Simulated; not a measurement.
## LaSi₃Rh: energy above given cell and pressure against volume ratio

Plane-wave density functional theory, PAW datasets, Gaussian smearing 0.05 eV: equation of state, the given cell scaled in volume with shape and atoms relaxed at each volume. The results are calculated, by an electronic-structure code.

The cell before it is scaled or strained (space group I4mm, No. 107):
```
LaSi3Rh
1.0
     -2.1367     2.1367     4.9286
      2.1367    -2.1367     4.9286
      2.1367     2.1367    -4.9286
La Rh Si
1 1 3
Direct
  0.99990 0.99990 0.00000
  0.65450 0.65450 0.00000
  0.41140 0.41140 0.00000
  0.26210 0.76210 0.50000
  0.76210 0.26210 0.50000
```

Settings of every row: paw set soft_2; functional r2SCAN; spin treatment none; moment partition spheres; spin axis none; wave cutoff 500 eV; k mesh 10x10x10; symmetry use detected.

Atom hubbard u: 0 on all atoms.

Limits: the cell comes from a prototype or a list of computed structures and needn't be the stable phase.

| row | volume ratio | V (Å³/atom) | energy above given cell (meV per atom) | pressure (GPa) |
| --- | --- | --- | --- | --- |
| 1 | 0.96 | 17.28 | 11.59 | 5.408 |
| 2 | 0.98 | 17.64 | 2.75 | 2.543 |
| 3 | 1 | 18 | 0 | -0.019 |
| 4 | 1.02 | 18.36 | ? | ? |
| 5 | 1.04 | 18.721 | 10.21 | -4.348 |
| 6 | 1.07 | 19.261 | 29.51 | -7.032 |

Question: what energy above given cell and pressure should row 4 give?

Worked fit of energy above given cell. Take u = (V_r/V)^(2/3) − 1 with V_r = 18 Å³ an atom, which is twice the finite (Eulerian) strain; such expansions in the strain, on which the Birch-Murnaghan equation of state is built, carry the rest volume and the bulk modulus. The shown rows have u = 0.02759, 0.01356, 0, -0.02584, -0.04414. Least squares give energy above given cell = 0.02 − 0.09 × u + 15151.4 × u² meV per atom; a straight line predicts inner rows, each left out in turn, worse (root mean square 8.8 against 0.09 meV per atom). The rows lie off it by 0.04, -0.05, -0.02, 0.07, -0.03 (root mean square 0.045 meV per atom). Its lowest point lies at u = 0.0000, or V = 18 Å³ an atom, and the curvature there gives the bulk modulus with shape and atoms relaxed, B = (4/9)(1 + u)² E″(u)/V = 120 GPa. The withheld row has u = -0.01311, so the fit gives 0.02 − 0.09 × (-0.01311) + 15151.4 × (-0.01311)² = 2.63 meV per atom.

The calculation gave 2.68 meV per atom. The fit lies 0.05 meV per atom (1.9 % of the value, 0.17 % of the column's range) below it; its largest miss of a shown row is 0.07 meV per atom.

Worked fit of pressure. Take u = (V_r/V)^(2/3) − 1 with V_r = 18 Å³ an atom, which is twice the finite (Eulerian) strain; such expansions in the strain, on which the Birch-Murnaghan equation of state is built, carry the rest volume and the bulk modulus. The shown rows have u = 0.02759, 0.01356, 0, -0.02584, -0.04414. Least squares give pressure = −0.0115 + 181.848 × u + 520.08 × u² GPa; a straight line predicts inner rows, each left out in turn, worse (root mean square 0.3 against 0.019 GPa). The rows lie off it by 0.006, -0.007, -0.007, 0.015, -0.007 (root mean square 0.009 GPa). The pressure vanishes at u = 0.0001, or V = 18 Å³ an atom, and there the bulk modulus with shape and atoms relaxed is B = −V dP/dV = (2/3)(1 + u) dP/du = 121 GPa. The withheld row has u = -0.01311, so the fit gives −0.0115 + 181.848 × (-0.01311) + 520.08 × (-0.01311)² = -2.306 GPa.

The calculation gave -2.301 GPa. The fit lies 0.005 GPa (0.04 % of the column's range) below it; its largest miss of a shown row is 0.015 GPa.

Wall times with 5 atoms in the input, where recorded: r2SCAN fixed-volume relaxation (5 runs), 65 to 82 s each; r2SCAN single point, 84 s. They ran on 4 threads of Arm Neoverse V2. Launch command: `dft run input.yaml --threads 4 --pin off --max-ram 7168MiB --backend cpu --events-out ev --progress --plain --runs-dir out`. This isn't a like-for-like benchmark. The hosts were shared, so the times are rough. The program was a development build.
